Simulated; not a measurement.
**From the elastic tensor of YPd₃ to moduli and sound speeds**

Method: DFT PBEsol, scalar-relativistic, plane waves, PAW. Plane waves to 420 eV; Γ-centred k mesh 10×10×10; Fermi-Dirac smearing of 0.15 eV. No spin polarisation.

It takes space group Pm-3m (No. 221, cubic). Conventional cell: a = 4.057 Å, b = 4.057 Å, c = 4.057 Å, α = 90.00°, β = 90.00°, γ = 90.00°. Y (site symmetry m-3m) has 12 Pd at 2.87 Å as nearest neighbours. Pd (site symmetry 4/mmm) has 4 Y at 2.87 Å and 8 Pd at 2.87 Å as nearest neighbours.

In a metal, frequencies and elastic constants depend on the k mesh and the smearing, soft modes and shear constants most.

Relaxed-ion constants (GPa, on the Cartesian axes of the calculation):
```
204.2 117.6 117.6   0.0   0.0   0.0
117.6 204.2 117.6   0.0   0.0   0.0
117.6 117.6 204.2   0.0   0.0   0.0
  0.0   0.0   0.0  80.1   0.0   0.0
  0.0   0.0   0.0   0.0  80.1   0.0
  0.0   0.0   0.0   0.0   0.0  80.1
```

Density 10.147 g/cm³; 4 atoms in 66.79 Å³.

The values that follow are for a polycrystal of randomly turned grains, by Hill's mean where one number stands.

```json
{"Bulk modulus, Voigt / Reuss / Hill": "146.4 / 146.4 / 146.4 GPa", "Shear modulus, Voigt / Reuss / Hill": "65.4 / 59.8 / 62.6 GPa", "Young's modulus": "164 GPa", "Poisson ratio": "0.313", "Pugh ratio B/G": "2.34 (over 1.75, the rule of thumb for ductile)", "Universal anisotropy index": "0.47", "Longitudinal and transverse sound speeds": "4760 and 2483 m/s", "Debye temperature from the mean sound speed": "324 K"}
```

Cost: 1 run of about 1.7 core-minutes, on Arm Neoverse V1 (shared hosts).